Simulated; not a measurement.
The system is P2W.

```
W P
1.0
     4.25000   -1.58400    0.00000
     4.25000    1.58400    0.00000
    -3.66134    0.00000    6.50659
W P
2 4
Cartesian
  -1.2420 0.0000 4.5969
  6.0807 0.0000 1.9097
  1.2017 0.0000 3.9248
  3.6370 0.0000 2.5818
  3.7539 0.0000 6.3498
  1.0848 0.0000 0.1568
```

```yaml
Program: an electronic-structure code
Task: single point
Functional: PBEsol
Potentials_or_basis: built-in PAW
Cutoff: "420 eV (not typed: the program's choice for these potentials)"
k_mesh: 9 × 9 × 4
Occupations: fermi-dirac, width 0.05 eV
Spin: no spin polarisation
```

On this cell: pressure -2.5 GPa; largest force 0.163 eV/Å; band gap on the k mesh none (metal or under the smearing width).

The same run follows on a disturbed copy (atoms moved at random, drawn with an rms of 0.05 Å):

```
W P
1.0
     4.25000   -1.58400    0.00000
     4.25000    1.58400    0.00000
    -3.66134    0.00000    6.50659
W P
2 4
Direct
  0.15608 0.15410 0.71037
  0.83297 0.84523 0.29204
  0.41887 0.37633 0.60737
  0.60125 0.59774 0.40243
  0.87343 0.85596 0.97197
  0.14008 0.14489 0.02218
```

**Question.** What changes?

**Answer.** The energy (extrapolated to zero smearing) moves by +14.7 meV/atom; pressure -2.0 GPa; largest force 1.161 eV/Å; band gap on the k mesh none (metal or under the smearing width).

Forces in eV/Å, atoms in the order of the input:
```
W    0.536 -0.442 -0.931
W    0.273 -0.443  0.498
P    0.093  0.529 -0.396
P   -0.076  0.138 -0.168
P   -0.261  0.253  0.470
P   -0.566 -0.035  0.526
```

Stress tensor (GPa, compression positive):
```
-2.71  0.26 -0.44
 0.26 -2.64 -0.25
-0.44 -0.25 -0.78
```

Caveats: the PAW data sets come from PBE, with cores solved anew for the run's functional, which leaves a small shift of forces and pressure.

Of two timed runs behind this (PBEsol single point; inputs of 6 atoms), the shorter needed 9.9 s of wall time and the longer 24 s, on one thread of Intel Xeon at 2.3 GHz. Launch command: `dft run input.yaml --threads 1 --pin off --max-ram 3584MiB --backend cpu --events-out ev --progress --plain --runs-dir out`. The hosts were shared, and the program was a development build.
